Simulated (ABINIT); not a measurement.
# MnSe (F-43m) in ABINIT: a series of runs

One crystal, MnSe, is run at these levels: LDA, PBEsol; tasks: relaxation of cell and atoms, single point.

Program: ABINIT 10.8.3 (patched build). These are calculated values, not measurements. Logs are shortened: lines on timing, memory, paths and dates and some standing lists are left out, and cuts for length are marked. The log counts tension as positive stress, the text compression.

## 1. The structure

It takes space group F-43m (No. 216, cubic). Conventional cell: a = 5.820 Å, b = 5.820 Å, c = 5.820 Å, α = 90.00°, β = 90.00°, γ = 90.00°. Se (site symmetry -43m) is surrounded by 4 Mn at 2.52 Å. Mn (site symmetry -43m) has 4 Se at 2.52 Å as nearest neighbours.

## 2. Relaxation of cell and atoms, LDA, collinear spin, ferromagnetic start

run.abi reads:

```
# Pseudopotentials
pp_dirpath "./"
pseudos "Se.upf, Mn.upf"

# Structure
acell 3*1.0 Angstrom
rprim
     0.0000000000     2.9100000000     2.9100000000
     2.9100000000     0.0000000000     2.9100000000
     2.9100000000     2.9100000000     0.0000000000
ntypat 2
znucl 34 25
natom 2
typat 1 2
chkprim 0
chksymtnons 0
tolsym 1.0e-6
xred
            3/4            3/4            3/4
            0.0            0.0            0.0

# Plane-wave basis
ecut 48.0
ecutsm 0.5

# k points
kptopt 1
ngkpt 6 6 6
nshiftk 1
shiftk 0.0 0.0 0.0

# Exchange and correlation
ixc 7

# Bands and occupations
nband 21
occopt 3
tsmear 0.00183747

# Spin
nsppol 2
spinat
     0.0000000000     0.0000000000     0.0000000000
     0.0000000000     0.0000000000     4.0000000000

# SCF cycle
nstep 80
tolvrs 1.0e-12

# Output
iomode 3
prteig 0
prtebands 0
prtwf 0
prtden 0

# Relaxation
ionmov 2
optcell 2
ntime 50
tolmxf 2.0e-5
dilatmx 1.08
```

Potentials or basis: PseudoDojo NC SR LDA v0.4.1 standard.

On the command line:

```console
> abinit run.abi > log 2>&1
```

run.abo:

```text
.Version 10.8.3 of ABINIT
 Symmetries : space group F-4 3 m (#216); Bravais cF (face-center cubic)
================================================================================
 Values of the parameters that define the memory need of the present run
     intxc =       0    ionmov =       2      iscf =       7    lmnmax =       6
     lnmax =       6     mgfft =      54  mpssoang =       3    mqgrid =    3001
     natom =       2  nloc_mem =       1    nspden =       2   nspinor =       1
    nsppol =       2      nsym =      24    n1xccc =    2501    ntypat =       2
    occopt =       3   xclevel =       1
       mpw =        6672          nfft =      157464          nkpt =          16
================================================================================
================================================================================

--------------------------------------------------------------------------------
------------- Echo of variables that govern the present computation ------------
--------------------------------------------------------------------------------
 -outvars: echo values of preprocessed input variables --------
            acell      1.8897261259E+00  1.8897261259E+00  1.8897261259E+00 Bohr
              amu      7.89600000E+01  5.49380500E+01
          chkprim           0
      chksymtnons           0
          dilatmx      1.08000000E+00
             ecut      4.80000000E+01 Hartree
           ecutsm      5.00000000E-01 Hartree
           ionmov           2
              ixc           7
         kptrlatt        6    0    0      0    6    0      0    0    6
          kptrlen      4.66614365E+01
            natom           2
            nband          21
            ngfft          54      54      54
             nkpt          16
           nspden           2
           nsppol           2
            nstep          80
             nsym          24
            ntime          50
           ntypat           2
           occopt           3
          optcell           2
           prtden           0
        prtebands           0
           prteig           0
            prtwf           0
            rprim      0.0000000000E+00  2.9100000000E+00  2.9100000000E+00
                       2.9100000000E+00  0.0000000000E+00  2.9100000000E+00
                       2.9100000000E+00  2.9100000000E+00  0.0000000000E+00
          spgroup         216
           spinat      0.0000000000E+00  0.0000000000E+00  0.0000000000E+00
                       0.0000000000E+00  0.0000000000E+00  4.0000000000E+00
           tolmxf      2.00000000E-05
           tolsym      1.00000000E-06
           tolvrs      1.00000000E-12
           tsmear      1.83747000E-03 Hartree
            typat      1  2
           xangst      4.3650000000E+00  4.3650000000E+00  4.3650000000E+00
                       0.0000000000E+00  0.0000000000E+00  0.0000000000E+00
            xcart      8.2486545396E+00  8.2486545396E+00  8.2486545396E+00
                       0.0000000000E+00  0.0000000000E+00  0.0000000000E+00
             xred      7.5000000000E-01  7.5000000000E-01  7.5000000000E-01
                       0.0000000000E+00  0.0000000000E+00  0.0000000000E+00
            znucl       34.00000   25.00000

================================================================================

 chkinp: Checking input parameters for consistency.

================================================================================
== DATASET  1 ==================================================================

--- !DatasetInfo
iteration_state: {dtset: 1, }
dimensions: {natom: 2, nkpt: 16, mband: 21, nsppol: 2, nspinor: 1, nspden: 2, mpw: 6672, }
cutoff_energies: {ecut:  48.0, pawecutdg:  -1.0, }
electrons: {nelect:   3.10000000E+01, charge:   0.00000000E+00, occopt:   3.00000000E+00, tsmear:   1.83747000E-03, }
meta: {optdriver: 0, ionmov: 2, optcell: 2, iscf: 7, paral_kgb: 0, }
...

 Exchange-correlation functional for the present dataset will be:
  LDA: Perdew-Wang 92 LSD fit to Ceperley-Alder data - ixc=7
  J.P.Perdew and Y.Wang, PRB 45, 13244 (1992)

 Real(R)+Recip(G) space primitive vectors, cartesian coordinates (Bohr,Bohr^-1):
 R(1)=  0.0000000  5.4991030  5.4991030  G(1)= -0.0909239  0.0909239  0.0909239
 R(2)=  5.4991030  0.0000000  5.4991030  G(2)=  0.0909239 -0.0909239  0.0909239
 R(3)=  5.4991030  5.4991030  0.0000000  G(3)=  0.0909239  0.0909239 -0.0909239
 Unit cell volume ucvol=  3.3258723E+02 bohr^3
 Angles (23,13,12)=  6.00000000E+01  6.00000000E+01  6.00000000E+01 degrees

 getcut: wavevector=  0.0000  0.0000  0.0000  ngfft=  54  54  54
         ecut(hartree)=     55.987   => boxcut(ratio)=   2.06218

--- Pseudopotential description ------------------------------------------------
- pspini: atom type   1  psp file is ./Se.upf
  34.00000  16.00000  180309                  znucl, zion, pspdat
[... 58 lines left out ...]
  7.55002321500536E+00  7.55002321500536E+00  7.55002321500536E+00
 Stress tensor in cartesian coordinates (strten) [Ha/bohr^3]
 -1.92844472942516E-07  0.00000000000000E+00  0.00000000000000E+00
  0.00000000000000E+00 -1.92844472940781E-07  0.00000000000000E+00
  0.00000000000000E+00  0.00000000000000E+00 -1.92844472940781E-07
 Total energy (etotal) [Ha]= -2.29984271775752E+02

 Difference of energy with previous step (new-old):
           Absolute (Ha)=-7.28227E-07
           Relative     =-3.16642E-09

 At Broyd/MD step   4, gradients are converged :
  max grad (force/stress) = 1.9284E-05 < tolmxf= 2.0000E-05 ha/bohr (free atoms)

================================================================================

 ----iterations are completed or convergence reached----

 Mean square residual over all n,k,spin=   16.254E-06; max=  10.923E-03
 reduced coordinates (array xred) for    2 atoms
       0.750000000000      0.750000000000      0.750000000000
      -0.000000000000     -0.000000000000      0.000000000000
 rms dE/dt=  7.0819E-30; max dE/dt=  1.2622E-29; dE/dt below (all hartree)
    1       0.000000000000      0.000000000000     -0.000000000000
    2       0.000000000000      0.000000000000      0.000000000000

 cartesian coordinates (angstrom) at end:
    1      4.23765582238662     4.23765582238662     4.23765582238662
    2      0.00000000000000     0.00000000000000    -0.00000000000000

 cartesian forces (hartree/bohr) at end:
    1      0.00000000000000     0.00000000000000    -0.00000000000000
    2     -0.00000000000000    -0.00000000000000     0.00000000000000
 frms,max,avg= 8.7371795E-31 1.3791259E-30   0.000E+00  0.000E+00  0.000E+00 h/b

 cartesian forces (eV/Angstrom) at end:
    1      0.00000000000000     0.00000000000000    -0.00000000000000
    2     -0.00000000000000    -0.00000000000000     0.00000000000000
 frms,max,avg= 4.4928384E-29 7.0917506E-29   0.000E+00  0.000E+00  0.000E+00 e/A
 length scales=  7.550023215005  7.550023215005  7.550023215005 bohr
              =  3.995300224459  3.995300224459  3.995300224459 angstroms
 Fermi (or HOMO) energy (hartree) =   0.18949   Average Vxc (hartree)=  -0.38405
 Magnetization (Bohr magneton)=  4.49017400E+00
 Total spin up =  1.77450870E+01   Total spin down =  1.32549130E+01
 Eigenvalues (hartree) for nkpt=  16  k points, SPIN UP:
 kpt#   1, nband= 21, wtk=  0.00463, kpt=  0.0000  0.0000  0.0000 (reduced coord)
  -2.77406   -1.64349   -1.64349   -1.64349   -1.57517   -1.57517   -1.57517   -1.57496
  -1.57496   -0.33460    0.02148    0.02148    0.02148    0.08468    0.08468    0.22464
   0.22464    0.22464    0.23315    0.40772    0.40772
      occupation numbers for kpt#   1
   1.00000    1.00000    1.00000    1.00000    1.00000    1.00000    1.00000    1.00000
   1.00000    1.00000    1.00000    1.00000    1.00000    1.00000    1.00000    0.00000
   0.00000    0.00000    0.00000    0.00000    0.00000
 prteigrs : prtvol=0 or 1, do not print more k-points.

 Eigenvalues (hartree) for nkpt=  16  k points, SPIN DOWN:
 kpt#   1, nband= 21, wtk=  0.00463, kpt=  0.0000  0.0000  0.0000 (reduced coord)
  -2.63445   -1.57472   -1.57472   -1.57472   -1.57421   -1.57421   -1.49809   -1.49809
  -1.49809   -0.32515    0.07702    0.07702    0.07702    0.21357    0.21357    0.25646
   0.31019    0.31019    0.31019    0.43860    0.43860
      occupation numbers for kpt#   1
   1.00000    1.00000    1.00000    1.00000    1.00000    1.00000    1.00000    1.00000
   1.00000    1.00000    1.00000    1.00000    1.00000    0.00000    0.00000    0.00000
   0.00000    0.00000    0.00000    0.00000    0.00000
 prteigrs : prtvol=0 or 1, do not print more k-points.

--- !EnergyTerms
iteration_state     : {dtset: 1, itime: 4, icycle: 1, }
comment             : Components of total free energy in Hartree
kinetic             :  1.26884776219955E+02
hartree             :  7.39419527894008E+01
xc                  : -4.20275132156024E+01
Ewald energy        : -1.21296439715104E+02
psp_core            :  4.55480728136602E+00
local_psp           : -2.13365742007575E+02
non_local_psp       : -5.86756590805183E+01
internal            : -2.29983817728078E+02
'-kT*entropy'       : -4.54047674507009E-04
total_energy        : -2.29984271775752E+02
total_energy_eV     : -6.25819084979067E+03
band_energy         : -3.03868318031713E+01
...

 Cartesian components of stress tensor (hartree/bohr^3)
  sigma(1 1)= -1.92844473E-07  sigma(3 2)=  0.00000000E+00
  sigma(2 2)= -1.92844473E-07  sigma(3 1)=  0.00000000E+00
  sigma(3 3)= -1.92844473E-07  sigma(2 1)=  0.00000000E+00

-Cartesian components of stress tensor (GPa)         [Pressure=  5.6737E-03 GPa]
- sigma(1 1)= -5.67368028E-03  sigma(3 2)=  0.00000000E+00
- sigma(2 2)= -5.67368028E-03  sigma(3 1)=  0.00000000E+00
- sigma(3 3)= -5.67368028E-03  sigma(2 1)=  0.00000000E+00

== END DATASET(S) ==============================================================
================================================================================

 -outvars: echo values of variables after computation  --------
            acell      7.5500232150E+00  7.5500232150E+00  7.5500232150E+00 Bohr
           etotal     -2.2998427178E+02
            fcart      5.9105396591E-31  1.9701798864E-31 -1.3791259205E-30
                      -5.9105396591E-31 -1.9701798864E-31  1.3791259205E-30
            rprim      0.0000000000E+00  7.0710678119E-01  7.0710678119E-01
                       7.0710678119E-01  0.0000000000E+00  7.0710678119E-01
                       7.0710678119E-01  7.0710678119E-01  0.0000000000E+00
           strten     -1.9284447294E-07 -1.9284447294E-07 -1.9284447294E-07
                       0.0000000000E+00  0.0000000000E+00  0.0000000000E+00
           xangst      4.2376558224E+00  4.2376558224E+00  4.2376558224E+00
                       3.6599929828E-30  3.6599929828E-30 -1.1080691491E-29
             xred      7.5000000000E-01  7.5000000000E-01  7.5000000000E-01
                      -1.9611122201E-30 -1.9611122201E-30  3.2566373180E-30
 Calculation completed.
```

Wall time 14 min (1 thread of Arm Neoverse V2, shared host); peak memory 0.19 GiB.

Results:

```yaml
Free_energy: -6258.1908 eV
Relaxed_volume: 22.55 Å³/atom
Relaxed_cell: a = 3.995 Å, b = 3.995 Å, c = 3.995 Å, α = 60.00°, β = 60.00°, γ = 60.00°
Space_group_after_relaxing_to_0.05_Å: F-43m (No. 216)
Energy_gained_by_relaxing: 21.8 meV/atom
Ionic_steps: 4
Pressure_after_relaxing: 0.0 GPa
Band_gap_on_the_k_mesh: none (metal or under the smearing width)
Net_moment: 4.49 μB per cell
Site_moments: Se +0.06; Mn +3.79 μB
```

The path:
| step | energy change (eV) | largest force (eV/Å) | pressure (GPa) | volume (Å³) |
| --- | --- | --- | --- | --- |
| 1 | 0.0000 | 0.0000 | -3.42 | 49.28 |
| 2 | -0.0103 | 0.0000 | -3.03 | 48.77 |
| 3 | -0.0435 | 0.0000 | -0.08 | 45.18 |
| 4 | -0.0435 | 0.0000 | 0.01 | 45.10 |

Final structure:
```cif
data_structure
_symmetry_space_group_name_H-M 'P 1'
_symmetry_Int_Tables_number 1
_cell_length_a 3.9953
_cell_length_b 3.9953
_cell_length_c 3.9953
_cell_angle_alpha 60.000
_cell_angle_beta 60.000
_cell_angle_gamma 60.000
_cell_volume 45.10
loop_
_atom_site_label
_atom_site_type_symbol
_atom_site_fract_x
_atom_site_fract_y
_atom_site_fract_z
_atom_site_occupancy
Se1 Se 0.75000 0.75000 0.75000 1
Mn1 Mn 0.00000 0.00000 0.00000 1
```

Caveat: a cell with one magnetic atom can't hold antiferromagnetic order, which such compounds often take; semilocal functionals often make such compounds metallic where correlation or magnetic order opens a gap, which also shifts bond lengths.

## 3. Single point, LDA, collinear spin, ferromagnetic start (cell relaxed)

run.abi reads:

```
pp_dirpath "./"
pseudos "Se.upf, Mn.upf"

acell 7.5500232056 7.5500232056 7.5500232056
rprim
     0.0000000000     0.7071067812     0.7071067812
     0.7071067812     0.0000000000     0.7071067812
     0.7071067812     0.7071067812     0.0000000000
ntypat 2
znucl 34 25
natom 2
typat 1 2
xcart
     8.0080089102     8.0080089102     8.0080089102
     0.0000000000     0.0000000000     0.0000000000
chkprim 0
chksymtnons 0
tolsym 1.0e-6

ecut 48.0

kptopt 1
ngkpt 6 6 6
nshiftk 1
shiftk 0.0 0.0 0.0

ixc 7

nband 21
occopt 3
tsmear 0.05 eV

nsppol 2
spinat
     0.0000000000     0.0000000000     0.0000000000
     0.0000000000     0.0000000000     4.0000000000

nstep 100
tolvrs 1.0e-10

iomode 3
prtwf 0
prtden 0
prteig 0
prtebands 0
enunit 1
prtvol 2
```

Potentials or basis: PseudoDojo NC SR LDA v0.4.1 standard.

On the command line:

```console
> abinit run.abi > log 2>&1
```

It took 2.4 min on 1 thread of Arm Neoverse V2, shared host; peak memory 0.14 GiB.

The run converged. Its results:

- Free energy: -6258.1909 eV
- Pressure: 0.0 GPa
- Band gap on the k mesh: none (metal or under the smearing width)
- Net moment: 4.49 μB per cell
- Site moments: Se +0.05; Mn +3.78 μB
- Valence electrons inside the program's atomic spheres: Se 13.30; Mn 12.85

Levels at points of the mesh, in eV from the Fermi level:
Spin up:
```
           k point  band 15  band 16  band 17  band 18  band 19  band 20  band 21
(0.00, 0.00, 0.00)    -2.85     0.96     0.96     0.96     1.19     5.94     5.94
(0.50, 0.00, 0.00)    -2.75    -2.52    -0.24    -0.24     3.02     6.44     6.44
(0.50, 0.50, 0.00)    -2.65    -2.39    -1.80    -1.80     2.84     4.35    10.17
```
Spin down:
```csv
k point,band 9,band 10,band 11,band 12,band 13,band 14,band 15,band 16,band 17,band 18
"(0.00, 0.00, 0.00)",-45.92,-14.00,-3.06,-3.06,-3.06,0.66,0.66,1.82,3.28,3.28
"(0.50, 0.00, 0.00)",-45.92,-13.32,-5.22,-2.97,-2.97,0.70,0.77,0.77,2.07,2.07
"(0.50, 0.50, 0.00)",-45.93,-13.09,-5.13,-3.09,-3.09,-0.24,0.67,1.03,1.15,1.15
```

Caveat: a cell with one magnetic atom can't hold antiferromagnetic order, which such compounds often take; semilocal functionals often make such compounds metallic where correlation or magnetic order opens a gap, which also shifts bond lengths.

## 4. Single point, PBEsol, collinear spin, ferromagnetic start

run.abi reads:

```
pp_dirpath "./"
pseudos "Se.upf, Mn.upf"

acell 3*1.0
rprim
     0.0000000000     5.4991030227     5.4991030227
     5.4991030227     0.0000000000     5.4991030227
     5.4991030227     5.4991030227     0.0000000000
ntypat 2
znucl 34 25
natom 2
typat 1 2
xcart
     8.2486545340     8.2486545340     8.2486545340
     0.0000000000     0.0000000000     0.0000000000

ecut 42.0

kptopt 1
ngkpt 6 6 6
nshiftk 1
shiftk 0.0 0.0 0.0

ixc -116133

nband 21
occopt 3
tsmear 0.00183747

nsppol 2
spinat
     0.0000000000     0.0000000000     0.0000000000
     0.0000000000     0.0000000000     4.0000000000

nstep 100
tolvrs 1.0e-10

iomode 3
prtwf 0
prteig 0
prtebands 0
prtden 1
prtvha 1
prtvclmb 1
prtpot 1
```

Potentials or basis: PseudoDojo NC SR PBEsol v0.4.1 standard.

On the command line:

```console
> mpirun --bind-to none -np 4 abinit run.abi > log 2>&1
```

Wall time 70 s (4 MPI ranks of Intel Xeon Platinum 8259CL at 2.50GHz (Skylake/Cascade Lake), shared host); peak memory 0.48 GiB.

It converged, with:

| Quantity | Value |
| --- | --- |
| Free energy | -6256.1711 eV |
| Pressure | -0.8 GPa |
| Band gap on the k mesh | none (metal or under the smearing width) |
| Net moment | 4.88 μB per cell |
| Site moments | Se +0.07; Mn +4.07 μB |
| Valence electrons inside the program's atomic spheres | Se 13.27; Mn 12.78 |

Levels at points of the mesh, in eV from the Fermi level:
Spin up:
| k point | band 14 | band 15 | band 16 | band 17 | band 18 | band 19 | band 20 | band 21 |
| --- | --- | --- | --- | --- | --- | --- | --- | --- |
| (0.00, 0.00, 0.00) | -3.34 | -3.34 | 0.29 | 0.29 | 0.29 | 0.55 | 5.39 | 5.39 |
| (0.50, 0.00, 0.00) | -3.26 | -3.26 | -3.07 | -0.76 | -0.76 | 2.42 | 5.86 | 5.86 |
| (0.50, 0.50, 0.00) | -3.30 | -3.19 | -2.90 | -2.22 | -2.22 | 2.32 | 3.80 | 9.17 |
Spin down:
| k point | band 10 | band 11 | band 12 | band 13 | band 14 | band 15 | band 16 | band 17 |
| --- | --- | --- | --- | --- | --- | --- | --- | --- |
| (0.00, 0.00, 0.00) | -13.74 | -2.96 | -2.96 | -2.96 | 0.78 | 0.78 | 1.48 | 2.98 |
| (0.50, 0.00, 0.00) | -13.17 | -5.02 | -2.92 | -2.92 | 0.79 | 0.87 | 0.87 | 1.97 |
| (0.50, 0.50, 0.00) | -12.98 | -4.92 | -3.09 | -3.09 | -0.03 | 0.73 | 1.12 | 1.20 |

Caveat: a cell with one magnetic atom can't hold antiferromagnetic order, which such compounds often take; semilocal functionals often make such compounds metallic where correlation or magnetic order opens a gap, which also shifts bond lengths. With open d or f shells a metallic result of PBEsol can be an artefact of self-interaction; +U or a hybrid may open a gap.

## 5. Overview

```tsv
task	level	potentials or basis	cell	cutoff (eV)	cell freedom (optcell)	optimiser (ionmov)	cutoff smearing ecutsm (Ha)	force stop (Ha/bohr)	gap on the mesh (eV)	pressure (GPa)	moment (μB)
relaxation of cell and atoms	LDA	PseudoDojo NC SR LDA v0.4.1 standard	relaxed	1306	2	2	0.5	2e-05	none	0.0	4.49
single point	LDA	PseudoDojo NC SR LDA v0.4.1 standard	cell relaxed	1306	-	-	-	-	none	0.0	4.49
single point	PBEsol	PseudoDojo NC SR PBEsol v0.4.1 standard	as given	1143	-	-	-	-	none	-0.8	4.88
```

Alike in all rows: spin collinear, ferromagnetic start; k mesh 6 × 6 × 6; smearing fermi-dirac 0.05 eV.

Caveats: a cell with one magnetic atom can't hold antiferromagnetic order, which such compounds often take; semilocal functionals often make such compounds metallic where correlation or magnetic order opens a gap, which also shifts bond lengths.

Absolute energies hang on the potentials; compare differences alone.
